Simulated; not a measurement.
**ThTi2O6: a single-point run**

Wanted: field gradients for ThTi2O6.

Computed with an electronic-structure code (DFT, PBE, plane-wave PAW, default files, scalar-relativistic, unless a step's input says otherwise).

## (1) The starting structure

Symmetry: C2/c, No. 15, monoclinic system. Conventional cell: a = 10.799 Å, b = 8.570 Å, c = 5.192 Å, α = 90.00°, β = 115.29°, γ = 90.00°. Th (site symmetry 2) has 8 O at 2.32 to 2.65 Å as nearest neighbours. Ti (site symmetry 1) has 6 O at 1.86 to 2.01 Å as nearest neighbours. O (site symmetry 1) has 2 Ti at 1.92 to 1.93 Å and 1 Th at 2.47 Å as nearest neighbours. O (site symmetry 1) is surrounded by 2 Ti at 1.99 to 2.01 Å and 2 Th at 2.36 to 2.65 Å. O (site symmetry 1) has 2 Ti at 1.86 to 2.01 Å and 1 Th at 2.32 Å as nearest neighbours.

Coordinates:

```
Th Ti O
1.0
     5.39950   -4.28500    0.00000
     5.39950    4.28500    0.00000
    -2.21802    0.00000    4.69438
Th Ti O
2 4 12
Direct
  0.80910 0.19090 0.25000
  0.19090 0.80910 0.75000
  0.18720 0.35100 0.05980
  0.64900 0.81280 0.44020
  0.81280 0.64900 0.94020
  0.35100 0.18720 0.55980
  0.27200 0.44800 0.47000
  0.55200 0.72800 0.03000
  0.72800 0.55200 0.53000
  0.44800 0.27200 0.97000
  0.90400 0.82200 0.34700
  0.17800 0.09600 0.15300
  0.09600 0.17800 0.65300
  0.82200 0.90400 0.84700
  0.88300 0.39700 0.03000
  0.60300 0.11700 0.47000
  0.11700 0.60300 0.97000
  0.39700 0.88300 0.53000
```

## (2) The run

File input.yaml:

```yaml
crystal:
  lattice:
    - [5.3995, -4.285, 0.0]
    - [5.3995, 4.285, 0.0]
    - [-2.218022736, 0.0, 4.6943837873]
  atoms:
    - { symbol: Th, position: [0.8091, 0.1909, 0.25] }
    - { symbol: Th, position: [0.1909, 0.8091, 0.75] }
    - { symbol: Ti, position: [0.1872, 0.351, 0.0598] }
    - { symbol: Ti, position: [0.649, 0.8128, 0.4402] }
    - { symbol: Ti, position: [0.8128, 0.649, 0.9402] }
    - { symbol: Ti, position: [0.351, 0.1872, 0.5598] }
    - { symbol: O, position: [0.272, 0.448, 0.47] }
    - { symbol: O, position: [0.552, 0.728, 0.03] }
    - { symbol: O, position: [0.728, 0.552, 0.53] }
    - { symbol: O, position: [0.448, 0.272, 0.97] }
    - { symbol: O, position: [0.904, 0.822, 0.347] }
    - { symbol: O, position: [0.178, 0.096, 0.153] }
    - { symbol: O, position: [0.096, 0.178, 0.653] }
    - { symbol: O, position: [0.822, 0.904, 0.847] }
    - { symbol: O, position: [0.883, 0.397, 0.03] }
    - { symbol: O, position: [0.603, 0.117, 0.47] }
    - { symbol: O, position: [0.117, 0.603, 0.97] }
    - { symbol: O, position: [0.397, 0.883, 0.53] }
kpoints:
  mp_grid: { grid: [4, 4, 5] }
scf:
  occupations: { method: fermi_dirac, width: 0.02 }
  max_iter: 50
hamiltonian:
  xc: pbe
  pseudopotentials: { kind: paw }
output:
  forces: true
  stress: true
  populations: true
  efg:
    quadrupole_moments_barn: { Ti: 0.247, O: -0.02558 }
    contact_densities: true
basis:
  ecutwfc: "50 eV"
```

On the command line:

```sh
$ dft run input.yaml --threads 1 --pin off --max-ram 3072MiB --backend cpu --events-out ev --progress --plain --runs-dir out
```

What happens when this is run?

This run ends as converged, with warnings (cutoff below recommended, gradients without spin orbit). It gives a pressure of -1257 GPa and a largest force of 25.0 eV/Å, which is large.

In the input, basis.ecutwfc is 50 eV. The basis cutoff is far too low: the plane waves can't represent the orbitals near the cores. The potentials' recommended cutoff is 420 eV.

The test: delete basis.ecutwfc (the default then holds).

Run times: of two timed runs behind this (inputs of 18 atoms), the shorter took 7.5 s of wall time and the longer 40 s, on one thread of Intel Xeon Platinum 8559C (Emerald Rapids). The hosts were shared, so the times are rough. The program was a development build.
